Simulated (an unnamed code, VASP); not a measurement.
# InAs: VASP beside the unnamed code, part 2 of 2

One calculation is typed for both programs; each brings its own data sets. How far apart do they land? The cell is taken from a series of runs on this material, whose earlier steps may have relaxed, scaled, displaced or heated it; both programs get it as it stands.

VASP 6.6.1 and the unnamed code.

So far: Set-up; VASP: zone-centre phonons, PBEsol.

### 3. The unnamed code: zone-centre phonons, PBEsol

Level of this step: the unnamed code beside VASP: Kohn-Sham DFT, plane waves, PBEsol (unnamed code).

The unnamed code runs on its PAW soft_1 files.

The same cell, functional, mesh and smearing now go to the unnamed code, which takes its cutoff from its data sets.

File input.yaml:

```yaml
crystal:
  lattice:
    - [0.0, 3.0662259263, 2.9826689175]
    - [3.0662259263, 0.0, 2.9826689175]
    - [3.0662259263, 3.0662259263, 0.0]
  atoms:
    - { symbol: As, position: [0.75, 0.75, 0.75] }
    - { symbol: In, position: [0.0, 0.0, 0.0] }
kpoints:
  mp_grid: { grid: [12, 12, 12] }
hamiltonian:
  xc: pbesol
  pseudopotentials: { kind: paw, paw: { folder: soft_1 }, xc_functional: pbe }
scf:
  occupations: { method: methfessel_paxton, width: 0.2 }
output:
  eigenvalues: true
phonons:
  method: dfpt
```

Started as:

```bash
$ dft run input.yaml --threads 4 --pin off --max-ram 10240MiB --backend cpu --events-out ev --progress --plain --runs-dir out
```

Numbers of over 12 decimals in the logs are rounded to 6 here.

Output:

```text
zone centre: on kpoints.mp_grid the ground state, and the responses unless they are solved on pairs of k-points, stand on 280 of the mesh's 1728 k-points, reduced under 4 symmetry operations, with k and −k counted as one. Each operation leaves every solved displacement unchanged or reverses it
Engine: dft, aarch64-unknown-linux-gnu
Pseudopotentials: kind: paw
Pseudopotential: As, paw, valence charge 15, recommended cutoff 420 eV (normal), soft_1/As.paw
Pseudopotential: In, paw, valence charge 13, recommended cutoff 420 eV (normal), soft_1/In.paw
Functional definition: PBEsol
  exchange = pbesol_x
  correlation = pbesol_c
Crystal: 2 atoms, lattice volume = 56.085 Å³
Basis set: ecut = 420 eV, 1097 PW (Γ), exchange–correlation on 60×60×60 points (8 copies of the dense FFT grid, shifted against one another)
Bands: 18, of which v1, the nominal top of the filled ones, is band 14 counted from 1 (13 counted from 0)
Symmetry: 8 space group operations
k-points: 280 of 1728 (irreducible under 4 space group operations, time reversal used)
Non-local potential: As, projectors of the file, l = 0: 2, l = 1: 2, l = 2: 3, l = 3: 1
Non-local potential: In, projectors of the file, l = 0: 2, l = 1: 2, l = 2: 2, l = 3: 1
PAW form: soft (Blöchl's): semilocal exchange-correlation on the pseudo side does not see the compensation charge
PAW frozen core: As, regenerated for the run's functional, and the local potential with it (the file was generated under x = pbe(κ = 0.804, μ = 0.219515), c = pbe(β = 0.066725))
PAW frozen core: In, regenerated for the run's functional, and the local potential with it (the file was generated under x = pbe(κ = 0.804, μ = 0.219515), c = pbe(β = 0.066725))
PAW one-centre angular grid: As, 590 points (default); XC on 64 Gauss nodes
PAW one-centre angular grid: In, 590 points (default); XC on 64 Gauss nodes
Initial density: superposition of atomic densities (chi_scale 0.1, normalization cell, long waves kept (reshape's long-wave potential 0.00 eV rms))
Initial wavefunctions: pseudopotential atomic-orbital guess
Functional: x = pbesol(κ = 0.804, μ = 0.123457), c = pbesol(β = 0.046)
SCF iter   1: F=—  HF=-10338.983559 eV  |F-HF|=—  |Δ(HF+E_count)|=         —  Δρ=2.84e-2  dr2=3.61e-1  ethr=3.10e-3  ⟨swp⟩=5.2  Hψ=25547  notcnv=0
preconditioner: auto → Kerker (q_TF=auto, 2.430 Å⁻¹)  [metal: Δε(μ)=0.126 eV  Ē_g=14.616 eV  σ=0.200 eV  W_gap=0.48  n_scr=14 (ndim 8)  ℏωp=21.0 eV  f_vac=0.010  D(μ)=0.05/eV (n_scr^D=0)]
SCF iter   2: F=—  HF=-10338.929855 eV  |F-HF|=—  |Δ(HF+E_count)|=   5.37e-2  S|Δr|=    0.00e0  Δρ=1.79e-2  dr2=1.64e-1  ethr=1.29e-3  ⟨swp⟩=2.0  Hψ=8242  notcnv=0
SCF iter   3: F=—  HF=-10338.891070 eV  |F-HF|=—  |Δ(HF+E_count)|=   3.88e-2  S|Δr|=    0.00e0  Δρ=2.97e-3  dr2=9.25e-3  ethr=5.87e-4  ⟨swp⟩=2.0  Hψ=6148  notcnv=0
SCF iter   4: F=—  HF=-10338.892523 eV  |F-HF|=—  |Δ(HF+E_count)|=   1.45e-3  S|Δr|=    0.00e0  Δρ=1.28e-3  dr2=2.04e-3  ethr=3.31e-5  ⟨swp⟩=2.4  Hψ=8787  notcnv=0
SCF iter   5: F=—  HF=-10338.892952 eV  |F-HF|=—  |Δ(HF+E_count)|=   4.29e-4  S|Δr|=    0.00e0  Δρ=5.63e-4  dr2=2.86e-4  ethr=7.30e-6  ⟨swp⟩=2.0  Hψ=8961  notcnv=0
SCF iter   6: F=—  HF=-10338.893161 eV  |F-HF|=—  |Δ(HF+E_count)|=   2.09e-4  S|Δr|=    0.00e0  Δρ=2.00e-4  dr2=2.51e-5  ethr=1.02e-6  ⟨swp⟩=2.0  Hψ=8960  notcnv=0
SCF iter   7: F=—  HF=-10338.893179 eV  |F-HF|=—  |Δ(HF+E_count)|=   1.73e-5  S|Δr|=    0.00e0  Δρ=4.71e-5  dr2=1.04e-6  ethr=8.96e-8  ⟨swp⟩=2.0  Hψ=8961  notcnv=0
SCF iter   8: F=—  HF=-10338.893182 eV  |F-HF|=—  |Δ(HF+E_count)|=   3.78e-6  S|Δr|=    0.00e0  Δρ=1.17e-5  dr2=7.48e-8  ethr=3.71e-9  ⟨swp⟩=2.0  Hψ=7557  notcnv=0
SCF iter   9: F=—  HF=-10338.893182 eV  |F-HF|=—  |Δ(HF+E_count)|=   1.20e-7  S|Δr|=    0.00e0  Δρ=2.76e-6  dr2=7.13e-9  ethr=2.67e-10  ⟨swp⟩=2.0  Hψ=8961  notcnv=0
SCF iter  10: F=—  HF=-10338.893182 eV  |F-HF|=—  |Δ(HF+E_count)|=   9.52e-9  S|Δr|=    0.00e0  Δρ=9.77e-7  dr2=1.17e-9  ethr=2.55e-11  ⟨swp⟩=2.0  Hψ=6103  notcnv=0
SCF iter  11: F=—  HF=-10338.893182 eV  |F-HF|=—  |Δ(HF+E_count)|=   1.05e-9  S|Δr|=    0.00e0  Δρ=2.75e-7  dr2=7.38e-11  ethr=4.19e-12  ⟨swp⟩=2.0  Hψ=6024  notcnv=0
SCF iter  12: F=-10338.893182 eV  HF=-10338.893182 eV  |F-HF|=3.64e-12  |Δ(HF+E_count)|=  6.91e-11  S|Δr|=    0.00e0  Δρ=6.17e-8  dr2=3.21e-12  ethr=1.00e-12  ⟨swp⟩=6.0  Hψ=21385  notcnv=0
the search or the solves at the SCF's close seem to have found levels that the self-consistency loop had missed (the run counts 2). By its estimate they hold under 1e-12 electrons; where the run keeps them, the occupations were computed again with them
SCF 1 converged in 12 iterations: F = -10338.893182 eV  dr2 = 3.21e-12
  greatest PAW one-centre occupation: 0.999 electrons in one spin orbital (limit 2), on the As atom at site 0 (counted from 0), in its partial waves of l = 2
DFPT response loops at Γ: preconditioner auto → Kerker (q_TF=auto, 2.430 Å⁻¹) (partly filled bands, converged f_vac=0.091); β = 1.00, the filter's whole step (`scf.mixing.beta` (0.50) is not read by the response loops under this deck's `scf.mixing.preconditioner`; to damp them name `kerker` or `kerker_dos`, under which they read `scf.mixing.beta`, and type it under 1.00, their step now; both keys bind the ground state too); Broyden in place of MSR1
SCF converged after 12 iterations
Stability not checked: this state was not tested for a lower state beside it, because cold or Methfessel-Paxton smearing, or corrected tetrahedra, fill the levels in a way that the test cannot read (fill_not_monotonic; see scf.lower_state_search)
Free energy (F): -10338.893182 eV
Harris-Foulkes:  -10338.893182 eV  (|F-HF|=3.64e-12)
Internal energy: -10338.893644 eV  (E = F + TS)
E sigma→0 (E₀):  -10338.893298 eV
Entropy (-TS):   0.000462 eV (0.231 meV/atom)
Fermi energy:    7.402188 eV
Step filling:    the computed levels leave a gap of 0.1268 eV = 0.6 smearing widths at the electron count; against every level under it full and every level over it empty, smearing changes F+E_penalty+E_count by +0.219 meV and its σ→0 estimate by +0.103 meV
--- Per-component energies (eV) ---
  E_band       = -325.126958
  E_kinetic    = 316.761077
  E_local      = -3497.967632  (includes V_loc(G=0)·N_el)
  E_nonlocal   = -63.447083
  E_hartree    = 1736.912329
  E_xc         = -211.455116
  E_vxc        = -163.109534  (∫ρ·V_xc dr)
  E_paw        = -6109.547755  (= ΣΔE_a)
  E_vpaw       = -391.188593  (= ΣTr[D̂ρ^β])
  E_aug_tail   = 0.000149  (compensation charges beyond the density's cutoff)
  E_ewald      = -2511.351948
  E_core_change = 1.202334  (= ΣΔE_core)
  E_smearing   = 0.000462  (= −TS)
  E_closure    = -0.000000  (closes the sum)
  Σ components = -10338.893182   (vs F -10338.893182, Δ=0.00e0)
--- Band table (eV; the first three rows and the last of 280) ---
  k-point 0: bands = [... 10 lower, -4.4509, 6.9816, 7.3037, 7.3037, 7.4304, 11.1766, 11.2304, 11.2304]
  k-point 1: bands = [... 10 lower, -4.3796, 6.0094, 7.2098, 7.3015, 8.0742, 11.2020, 11.3545, 11.3607]
  k-point 2: bands = [... 10 lower, -4.1739, 4.8053, 6.9814, 7.0938, 8.4875, 11.5034, 11.6507, 11.7134]
  k-point 279: bands = [... 10 lower, -2.4348, 1.6419, 4.9566, 4.9566, 8.7359, 9.1740, 16.4672, 16.4672]
--- Phonons (Γ-DFPT): 4 representative perturbations + reference, on 280 of 1728 k-points (Σ response iterations 12) ---
  k mesh reduced under 4 symmetry operations, with k and −k counted as one. Each operation leaves every solved displacement unchanged or reverses it
  ASR residual: 5.851e-5 → 0.000e0 eV/Å²; symmetrization residual: 1.735e-5 eV/Å²
  ASR residual per site (eV/Å²): 1.76e-5 5.85e-5
  Γ frequencies (cm⁻¹): 0.00 0.00 0.00 208.52 209.99 209.99
  non-analytic LO–TO correction: not included (Born effective charges unavailable; polar crystals: no LO–TO splitting at Γ)
```

It took 38 s on 4 threads of Arm Neoverse V1, shared host; peak memory 1.1 GiB.

The column dr2 measures how far the density is from self-consistency, as an energy; F and HF (Harris–Foulkes) agree once it is small.

### 4. Differences

Known differences besides the potentials themselves: the data sets hold 28 valence electrons in the unnamed code (on its PAW soft_1 files) and 18 in VASP; the cutoff is 420 eV in the unnamed code and 500 eV in VASP; the unnamed code makes its cores anew for this functional, VASP keeps those of its PBE data sets. Total energies have different zeros and are not compared.

Compared:

```csv
quantity,unnamed code,VASP,difference
optical mode 1 (cm⁻¹),208.5,208.9,-0.20 %
optical mode 2 to 3 (cm⁻¹),210.0,210.4,-0.22 %
```

Modes are paired by rising frequency, not by their patterns, so a pair may set unlike modes beside each other; they are those without the splitting of longitudinal modes.

### 5. Summary of results

| Property | Result |
| --- | --- |
| r.m.s. difference of the optical zone-centre modes, each program's sorted by frequency (zone-centre phonons, PBEsol) | 0.45 cm⁻¹ |

What this shows: The r.m.s. difference of the optical zone-centre modes, each program's sorted by frequency is 0.45 cm⁻¹ (zone-centre phonons, PBEsol). The data sets hold unlike numbers of valence electrons (28 in the unnamed code and 18 in VASP), so part of the differences may come from the potentials. How closely two codes agree says nothing of how well the functional describes the real material.

[Lines on the potential files, build, host, timing and source positions are cut from VASP's logs without a mark.]

[Logs are printed without paths, hosts, clocks, repeated set-up lines and the standing remarks that a program may print on its own settings, such as how far it seeks lower states.]

[Hosts, paths, dates, database ids (printed as entryN), source tags and the programs' standing remarks are cut or masked in the printed files.]

[VASP runs that did not converge can be left out without a line of their own.]
